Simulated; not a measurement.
Crystal: CuPt.

```
Pt Cu
1.0
     1.36230    0.78652    4.24445
    -1.36230    0.78652    4.24445
     0.00000   -1.57305    4.24445
Pt Cu
1 1
Cartesian
  0.0000 0.0000 6.3667
  0.0000 0.0000 0.0000
```

The cell comes from a database or a generator and needn't be the stable form of this composition.

Base run:

```yaml
Program: an electronic-structure code
Functional: PBEsol
Potentials_or_basis: all-electron LAPW, scalar-relativistic
Cutoff: 288 eV
Density_cutoff: 1150 eV
Basis_error_allowed: 0.001 eV/atom
k_mesh: 11 × 11 × 11
Occupations: fermi-dirac, width 0.05 eV
Spin: no spin polarisation
```

Its results: pressure -3.9 GPa.

Task: After a change of settings the same cell gave: pressure -0.4 GPa. Which change was it?
A. functional from PBEsol to LDA
B. functional from PBEsol to r2SCAN
C. potentials or basis from all-electron LAPW, scalar-relativistic to all-electron LAPW, inner shells corrected to Dirac's equation
D. potentials or basis from all-electron LAPW, scalar-relativistic to all-electron PAW datasets made for the crystal

Result: B.

Not every run made on this cell is shown here.

Run times: 6 timed runs behind this (inputs of 2 atoms) needed 23 to 97 s of wall time each (median 62 s), on one thread of various Arm Neoverse and Intel Xeon processors. The hosts were shared with other jobs. The program was a development build.
